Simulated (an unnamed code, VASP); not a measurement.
## One calculation of Hf2S, two programs

The input INCAR:

```
PREC = Accurate
ENCUT = 520
EDIFF = 1E-7
ISMEAR = -1
SIGMA = 0.05
LREAL = F
LASPH = T
NELM = 80
ALGO = Normal
ISIF = 2
LWAVE = F
LCHARG = F
GGA = PE
NBANDS = 35
```

The input KPOINTS:

```
regular mesh
0
Gamma
  9 9 3
```

POSCAR

```
Hf2S
1.0
    3.3742737662      0.0000000000      0.0000000000
   -1.6871368831      2.9222068008      0.0000000000
    0.0000000000      0.0000000000     11.7174070300
Hf S
4 2
Direct
    0.3333333333      0.6666666667      0.1001883600
    0.6666666667      0.3333333333      0.6001883600
    0.3333333333      0.6666666667      0.3998116400
    0.6666666667      0.3333333333      0.8998116400
    0.0000000000      0.0000000000      0.2500000000
    0.0000000000      0.0000000000      0.7500000000
```

The input input.yaml:

```yaml
crystal:
  lattice:
    - [3.3742737662, 0.0, 0.0]
    - [-1.6871368831, 2.9222068008, 0.0]
    - [0.0, 0.0, 11.71740703]
  atoms:
    - { symbol: Hf, position: [0.3333333333, 0.6666666667, 0.10018836] }
    - { symbol: Hf, position: [0.6666666667, 0.3333333333, 0.60018836] }
    - { symbol: Hf, position: [0.3333333333, 0.6666666667, 0.39981164] }
    - { symbol: Hf, position: [0.6666666667, 0.3333333333, 0.89981164] }
    - { symbol: S, position: [0.0, 0.0, 0.25] }
    - { symbol: S, position: [0.0, 0.0, 0.75] }
hamiltonian:
  xc: pbe
  pseudopotentials: { kind: paw }
kpoints:
  mp_grid: { grid: [9, 9, 3] }
scf:
  occupations: { method: fermi_dirac, width: 0.05 }
output:
  forces: true
  stress: true
  eigenvalues: true
```

The cell comes from a database or a generator and needn't be the stable form of this composition.

Alike in both runs: task single point; functional PBE; k mesh 9 × 9 × 3; occupations fermi-dirac, width 0.05 eV; no spin polarisation.

|  | VASP | unnamed code |
| --- | --- | --- |
| version | VASP 6.6.1 | unnamed code |
| potentials or method | VASP PAW PBE potentials, release 64 (Hf_pv, S) | unnamed-code PAW |
| plane-wave cutoff (eV) | 520 | 420 |
| valence electrons in the cell | 52 | 116 |

The unnamed code gave:

| Quantity | Value |
| --- | --- |
| gap on the k mesh at the Fermi level (eV) | none |
| pressure (GPa) | 2.2 |
| largest component of the traceless stress (GPa) | 1.06 |
| rms of the force components (eV/Å) | 0.023 |

Q: Which values does VASP return?

A: gap on the k mesh at the Fermi level (eV): none; pressure (GPa): 1.6; largest component of the traceless stress (GPa): 1.01; rms of the force components (eV/Å): 0.031.

Atom by atom the forces differ by 0.009 eV/Å (rms over components). A gap of «none» marks a metal or a gap that the smearing closes. The two sets of potentials don't hold the same shells in valence.

Spin-orbit coupling is left out, which matters for the levels of Hf.

Run times:

- unnamed code: 5.9 s of wall time on 2 threads of an AMD EPYC 7R43 (Zen 3), started by `dft run input.yaml --threads 2 --pin off --max-ram 5120MiB --backend cpu --events-out ev --progress --plain --runs-dir out`.

Each time is that of a single run on a shared host, so it is rough. A run may also have computed things that aren't shown. The unnamed code was a development build.
